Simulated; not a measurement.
HgS:

```
Hg S
1.0
     0.00000    2.79076    2.79076
     2.79076    0.00000    2.79076
     2.79076    2.79076    0.00000
Hg S
1 1
Cartesian
  0.0000 0.0000 0.0000
  2.7908 2.7908 2.7908
```

Measurements of this composition are mostly on another form, of space group No. 152.

Base run:

| Property | Result |
| --- | --- |
| Program | unnamed code |
| Functional | r2SCAN |
| Potentials or basis | all-electron LAPW, scalar-relativistic |
| Cutoff | 202 eV (chosen from the basis error) |
| Basis error allowed | 0.001 eV/atom |
| k mesh | 8 × 8 × 8 |
| Occupations | fermi-dirac, width 0.05 eV |
| Spin | no spin polarisation |

Its results: pressure -2.5 GPa.

Problem. After a change of settings the same cell gave: pressure 1.9 GPa. Which change was it?
A. functional from r2SCAN to PBEsol
B. functional from r2SCAN to RPBE
C. functional from r2SCAN to BLYP
D. functional from r2SCAN to PBE; occupations from fermi-dirac, width 0.05 eV to gaussian, width 0.027 eV

Solution. B.

Timing: 8 timed runs behind this (inputs of 2 atoms) took 5.3 to 12 s of wall time each (median 7.3 s), on one thread of Arm Neoverse V2. Among them: PBE single point (4 runs), 5.3 to 6.1 s each; r2SCAN band structure, 12 s. Each time covers all that its run computed. The hosts were shared, and the program was a development build.
